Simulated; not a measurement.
Input file:

```yaml
crystal:
  lattice:
    - [-3.6701786835, 2.9958843643, 3.2369338617]
    - [3.6701786835, -2.9958843643, 3.2369338617]
    - [3.6701786835, 2.9958843643, -3.2369338617]
  atoms:
    - { symbol: Tl, position: [0.2489104672, 0.2489104672, 0.0] }
    - { symbol: Tl, position: [0.2489104672, 0.7489104672, 0.5] }
    - { symbol: C, position: [0.7721224805, 0.0040250946, 0.2680973858] }
    - { symbol: C, position: [0.7359277088, 0.5040250946, 0.7319026142] }
    - { symbol: "N", position: [0.7224068341, 0.1216663428, 0.1007404913] }
    - { symbol: "N", position: [0.0209258515, 0.6216663428, 0.8992595087] }
    - { symbol: O, position: [0.7590276641, 0.8753980953, 0.3836295688] }
    - { symbol: O, position: [0.4917685266, 0.3753980953, 0.6163704312] }
basis:
  ecutwfc: 500
kpoints:
  mp_grid: { grid: [6, 6, 6] }
hamiltonian:
  xc: r2scan
scf:
  occupations: { method: gaussian, width: 0.02 }
output:
  forces: true
  stress: true
  eigenvalues: true
```

Launched with
```bash
dft run input.yaml --threads 1 --pin off --max-ram 2560MiB --backend cpu --events-out ev --progress --plain --runs-dir out
```

Computed with an electronic-structure code, DFT r2SCAN, scalar-relativistic, plane waves, PAW.

Abridged output:

```
Pseudopotentials: kind: paw
Pseudopotential: Tl, paw, valence charge 13, recommended cutoff 500 eV (meta_gga)
Pseudopotential: C, paw, valence charge 4, recommended cutoff 500 eV (meta_gga)
Pseudopotential: N, paw, valence charge 5, recommended cutoff 500 eV (meta_gga)
Pseudopotential: O, paw, valence charge 6, recommended cutoff 500 eV (meta_gga)
Functional definition: r2SCAN
Crystal: 8 atoms, lattice volume = 142.366 Å³
Basis set: ecut = 500 eV, 3649 PW (Γ), exchange–correlation on 180×180×180 points (64 copies of the dense FFT grid, shifted against one another)
Bands: 36, of which v1, the nominal top of the filled ones, is band 28 counted from 1 (27 counted from 0)
Symmetry: 4 space group operations
Space group: Ima2 (ITA 46), of the structure as read, at distance tolerance 5.2e-5 Å
k-points: 46 of 216 (time reversal used)
Initial density: superposition of atomic densities (neutral atoms: chi_scale 0, normalization atom), corrected by the library's trained network
Initial wavefunctions: pseudopotential atomic-orbital guess
Functional: x = r2scan, c = r2scan; τ floored in thin density (d = 2e-4 eV/Å³)
SCF iter   1: F=—  HF=-25324.029361 eV  |F-HF|=—  |Δ(HF+E_count)|=         —  Δρ=1.05e-2  dr2=1.55e-1  dr2_τ=1.24e0  ethr=1.77e-3  ⟨swp⟩=6.6  Hψ=7848  notcnv=0  defer=1
SCF iter   2: F=—  HF=-25324.039402 eV  |F-HF|=—  |Δ(HF+E_count)|=   1.00e-2  Δρ=4.55e-3  dr2=1.43e-2  dr2_τ=5.41e-3  ethr=2.76e-4  ⟨swp⟩=2.0  Hψ=3465  notcnv=0  defer=123
SCF iter   3: F=—  HF=-25324.034944 eV  |F-HF|=—  |Δ(HF+E_count)|=   4.46e-3  Δρ=1.73e-3  dr2=3.10e-3  dr2_τ=7.32e-4  ethr=2.56e-5  ⟨swp⟩=2.0  Hψ=2974  notcnv=0  defer=77
automatic band count: iteration 3 solves 35 bands in place of 36: the levels show a gap, and the empty bands left out lie too high to hold charge; the band table lists the bands solved (type scf.n_extra_bands for more)
SCF iter   4: F=—  HF=-25324.034234 eV  |F-HF|=—  |Δ(HF+E_count)|=   7.11e-4  Δρ=5.95e-4  dr2=3.23e-4  dr2_τ=3.05e-5  ethr=5.54e-6  ⟨swp⟩=2.2  Hψ=2337  notcnv=0  defer=77
SCF iter   5: F=—  HF=-25324.034239 eV  |F-HF|=—  |Δ(HF+E_count)|=   5.63e-6  Δρ=1.83e-4  dr2=3.39e-5  dr2_τ=7.08e-6  ethr=5.77e-7  ⟨swp⟩=2.0  Hψ=2609  notcnv=0  defer=77
SCF iter   6: F=—  HF=-25324.034327 eV  |F-HF|=—  |Δ(HF+E_count)|=   8.82e-5  Δρ=5.18e-5  dr2=2.69e-6  dr2_τ=2.54e-7  ethr=6.05e-8  ⟨swp⟩=2.0  Hψ=2821  notcnv=0  defer=77
SCF iter   7: F=—  HF=-25324.034329 eV  |F-HF|=—  |Δ(HF+E_count)|=   1.76e-6  Δρ=1.58e-5  dr2=2.95e-7  dr2_τ=5.16e-8  ethr=4.79e-9  ⟨swp⟩=2.0  Hψ=2821  notcnv=0  defer=77
SCF iter   8: F=-25324.034329 eV  HF=-25324.034329 eV  |F-HF|=5.30e-9  |Δ(HF+E_count)|=   1.78e-9  Δρ=4.22e-6  dr2=2.11e-8  dr2_τ=1.42e-9  ethr=1.79e-10  ⟨swp⟩=9.7  Hψ=7590  notcnv=0
SCF 1 converged in 8 iterations: F = -25324.034329 eV  dr2 = 2.11e-8
SCF converged after 8 iterations
Free energy (F): -25324.034329 eV
Harris-Foulkes:  -25324.034329 eV  (|F-HF|=5.30e-9)
Internal energy: -25324.034329 eV  (E = F + TS)
E sigma→0 (E₀):  -25324.034329 eV
Fermi energy:    5.480098 eV
--- Per-component energies (eV) ---
  E_band       = -274.913284
  E_kinetic    = 1457.850695
  E_local      = -3868.033384  (includes V_loc(G=0)·N_el)
  E_nonlocal   = 884.186794
  E_hartree    = 1347.727386
  E_xc         = -793.484819
  E_vxc        = -821.189556  (∫ρ·V_xc dr)
  E_paw        = -21160.460700  (= ΣΔE_a)
  E_vpaw       = -680.692092  (= ΣTr[D̂ρ^β])
  E_aug_tail   = 0.002179  (compensation charges beyond the density's cutoff)
  E_vtau       = 57.506371  (kinetic-family band-sum trace: ∫τ·v_τ [+ j·A + Jᵃ·Aᵃ] dr)
  E_ewald      = -3193.729444
  E_core_change = 1.906963  (= ΣΔE_core)
  E_smearing   =  0.000000  (= −TS)
--- Forces (eV/Å), atoms counted from 1 ---
  atom   1  Tl     0.00000000     0.00000000    -0.33265279
  atom   2  Tl     0.00000000     0.00000000    -0.33265279
  atom   3  C      0.00000000   -13.63377058    11.99006319
  atom   4  C      0.00000000    13.63377058    11.99006319
  atom   5  N      0.00000000     3.45557345    -1.21891032
  atom   6  N      0.00000000    -3.45557345    -1.21891032
  atom   7  O      0.00000000     9.92455821   -10.43849666
  atom   8  O      0.00000000    -9.92455821   -10.43849666
--- Stress (GPa, compression-positive) ---
       -0.278009       0.000000       0.000000
        0.000000       8.900387       0.000000
        0.000000       0.000000      16.248971
  P = ⅓ Tr σ = 8.2904 GPa (82.904 kbar)
--- Band table (eV; the first three rows and the last of 46) ---
  k-point 0: bands = ["-21.2270", "-21.1779", "-12.7453", "-12.6374", "-6.4996", "-6.4612", "-6.3931", "-6.3576", "-6.2824", "-6.2713", "-6.2376", "-6.1922", "-6.1464", "-6.1245", "-4.4376", "-4.1576", "-2.9500", "-2.9223", "-2.8149", "-2.7388", "-1.0682", "0.0734", "1.2069", "1.3395", "2.0973", "2.5727", "2.6774", "3.4799", "8.4237", "8.8048", "8.8576", "9.2307", "9.6436", "11.0823", "11.1273"]
  k-point 1: bands = ["-21.2246", "-21.1799", "-12.7438", "-12.6384", "-6.4799", "-6.4477", "-6.3815", "-6.3518", "-6.2800", "-6.2725", "-6.2352", "-6.2031", "-6.1549", "-6.1443", "-4.4182", "-4.1737", "-2.9766", "-2.9276", "-2.8369", "-2.7707", "-0.9940", "-0.0240", "0.7980", "1.3854", "2.3594", "2.5702", "3.2049", "3.4250", "8.4386", "8.5734", "8.6763", "9.2699", "9.5889", "10.6807", "11.0715"]
  k-point 2: bands = ["-21.2193", "-21.1844", "-12.7409", "-12.6405", "-6.4297", "-6.4098", "-6.3532", "-6.3448", "-6.3056", "-6.2484", "-6.2350", "-6.2276", "-6.1878", "-6.1782", "-4.3646", "-4.2200", "-3.0686", "-2.9190", "-2.8726", "-2.8168", "-0.8378", "-0.3439", "0.5693", "1.4239", "2.6167", "2.8318", "3.3345", "3.7454", "8.3207", "8.4899", "8.5990", "9.1474", "9.5296", "10.1743", "11.0182"]
  k-point 45: bands = ["-21.2086", "-21.1937", "-12.6896", "-12.6870", "-6.4742", "-6.3743", "-6.3612", "-6.3455", "-6.3037", "-6.2342", "-6.2037", "-6.1974", "-6.1901", "-6.1654", "-4.2940", "-4.2559", "-3.4755", "-2.9908", "-2.8604", "-2.6069", "-0.7498", "-0.2447", "0.1008", "0.8863", "3.1780", "3.4346", "3.5208", "4.1895", "6.7893", "8.4122", "9.1549", "10.1154", "10.1485", "10.4681", "10.8490"]
```

The calculation finished and met its thresholds.

The run took 38 s on 1 thread of Arm Neoverse V2, on a shared host, peak memory 0.81 GiB.

Spin–orbit coupling is left out, which can shift energies with elements as heavy as these.